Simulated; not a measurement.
CuNiAu:

```
Au Cu Ni
1.0
     2.74582    0.00000    0.00000
    -1.37291    2.37795    0.00000
     0.00000    0.00000    6.34098
Au Cu Ni
1 1 1
Direct
  0.33333 0.66667 0.99786
  0.00000 0.00000 0.35092
  0.66667 0.33333 0.65122
```

The cell comes from a database or a generator and needn't be the stable form of this composition.

Base run:

* Program: an electronic-structure code
* Functional: PBEsol
* Potentials or basis: built-in PAW
* Cutoff: 420 eV (not typed: the program's choice for these potentials)
* k mesh: 9 × 9 × 4
* Occupations: fermi-dirac, width 0.05 eV
* Spin: collinear spin, ferromagnetic start
* Starting moments: [0.0, 1.2, 2.0] μB
* Fixed moment: 3.2 μB

Its results: pressure 1.7 GPa; site moments Au +0.51; Cu +0.55; Ni +1.59 μB; largest force 0.041 eV/Å.

Task: After a change of settings the same cell gave: pressure -6.8 GPa; site moments Au +0.00; Cu +0.01; Ni +0.42 μB; largest force 0.045 eV/Å. Which change was it?
A. fixed moment from 3.2 μB to 2 μB; moments at the start from [0.0, 1.2, 2.0] to [0.0, 0.75, 1.25]
B. fixed moment from 3.2 μB to 2.4 μB; moments at the start from [0.0, 1.2, 2.0] to [0.0, 0.9, 1.5]
C. fixed moment from 3.2 μB to 0.4 μB; moments at the start from [0.0, 1.2, 2.0] to [0.0, 0.15, 0.25]
D. fixed moment from 3.2 μB to 1.2 μB; moments at the start from [0.0, 1.2, 2.0] to [0.0, 0.45, 0.75]

Result: C.

Caveats: the total moment is fixed, so each spin has its own Fermi level; the PAW data sets come from PBE, with cores solved anew for the run's functional, which leaves a small shift of forces and pressure; the thresholds are loose for stress.

Time and hardware: 7 timed runs behind this (PBEsol single point; inputs of 3 atoms) took 18 to 25 s of wall time each (median 23 s), on 2 threads of Intel Xeon at 2.5 GHz (Skylake/Cascade Lake). Launch command: `dft run input.yaml --threads 2 --pin off --max-ram 5632MiB --backend cpu --events-out ev --progress --plain --runs-dir out`. The hosts were shared, so the times are rough. The program was a development build.
